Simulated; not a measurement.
**Calculated gradients around a point defect for GaAs with Sb replacing As**

Defect: Sb replacing As, neutral cell, 54 atoms; a supercell of GaAs (zinc blende type, F-43m) built from a COD entry, with the ions relaxed around the defect (PBE).

```cif
data_Ga27SbAs26
_symmetry_space_group_name_H-M 'F-43m'
_symmetry_Int_Tables_number 216
_cell_length_a 16.9611
_cell_length_b 16.9611
_cell_length_c 16.9611
_cell_angle_alpha 90.000
_cell_angle_beta 90.000
_cell_angle_gamma 90.000
loop_
_atom_site_label
_atom_site_type_symbol
_atom_site_symmetry_multiplicity
_atom_site_Wyckoff_symbol
_atom_site_fract_x
_atom_site_fract_y
_atom_site_fract_z
Ga1 Ga 16 e 0.4126 0.0874 0.4126
Ga3 Ga 24 g 0.7500 0.0832 0.7500
Ga5 Ga 48 h 0.7502 0.9168 0.5832
Ga14 Ga 4 d 0.7500 0.7500 0.7500
Ga18 Ga 16 e 0.0835 0.5835 0.9165
Sb Sb 4 a 0.5000 0.0000 0.5000
As29 As 48 h 0.6676 0.9998 0.6676
As32 As 16 e 0.8334 0.8334 0.6666
As36 As 16 e 0.1668 0.6668 0.8332
As42 As 24 f 0.0000 0.6665 0.0000
```

One atom of each set is listed; the run and its k-mesh use a cell of 54 atoms with edges of 11.99, 11.99, 11.99 Å.

Method: Kohn–Sham DFT, PBE, plane waves and PAW (field gradients read without the response of the frozen cores, which leaves them typically 4 to 6 % off), scalar-relativistic, 420 eV cutoff, Γ-centred 3×3×3 k-points, Fermi–Dirac smearing 0.01 eV.

V_zz is the principal component of the electric field gradient with the largest magnitude, η = (V_xx − V_yy)/V_zz and C_Q = eQV_zz/h.

Moments used: Q(121Sb) = -543.0 mb; Q(69Ga) = 171.0 mb; Q(75As) = 311.0 mb.

Problem. What gradients do the nuclei at and around the defect feel?

Solution. The run is not spin-polarised.

| site | atoms alike | distance (Å) | to the next image (Å) | V_zz (10²¹ V/m²) | η | C_Q (MHz) |
| --- | --- | --- | --- | --- | --- | --- |
| Sb | 1 | 0.00 | 11.99 | 0.00 | – | 0 |
| Ga1 | 4 | 2.57 | 10.01 | -0.32 | 0.00 | -1.33 |
| As29 | 12 | 4.02 | 7.97 | -1.51 | 0.09 | -11.3 |
| Ga5 | 12 | 4.69 | 8.36 | -0.15 | 0.82 | -0.625 |
| As42 | 6 | 5.66 | 8.94 | 0.024 | 0.78 | 0.179 |
| Ga3 | 6 | 6.16 | 6.16 | 0.66 | 0.35 | 2.74 |
| As32 | 4 | 6.92 | 6.92 | 0.062 | 0.00 | 0.466 |
| As36 | 4 | 6.92 | 6.92 | 0.22 | 0.00 | 1.65 |
| Ga18 | 4 | 7.34 | 7.34 | -0.17 | 0.00 | -0.691 |
| Ga14 | 1 | 7.34 | 7.34 | 0.00 | – | 0 |

In the pure host every site is cubic and has no gradient, so all of these come from the defect and its images; values under about 0.05 can also be noise of the relaxation.

The impurity has 4 Ga at 2.57 Å.

The defect repeats with the cell of 54 atoms, so it feels its images. Ga3, As32, As36, Ga18 and Ga14 lie about as near to a second image as to the first, so V_zz and η there (zeros too) aren't those beside a lone defect. The relaxation keeps the site symmetry -43m of the start, so the impurity can't leave its site; a start off the site could end lower. Without spin–orbit coupling (the program notes it for Sb) the gradients can shift by some per cent, and by up to a factor of two as the program warns. With a gap of 0.5 eV on this mesh, small gradients can still move by 0.1 × 10²¹ V/m² or more as the k-mesh gets denser.

Cost: the run behind this (54 atoms in its input) took 3.3 min of wall time on 4 threads of Intel Xeon Platinum 8488C (Sapphire Rapids), with a peak memory of 5.6 GiB. Launch command: `dft run input.yaml --threads 4 --pin off --max-ram 8192MiB --backend cpu --events-out ev --progress --plain --runs-dir out`. The machine was shared, so the time is rough. The program was a development build.
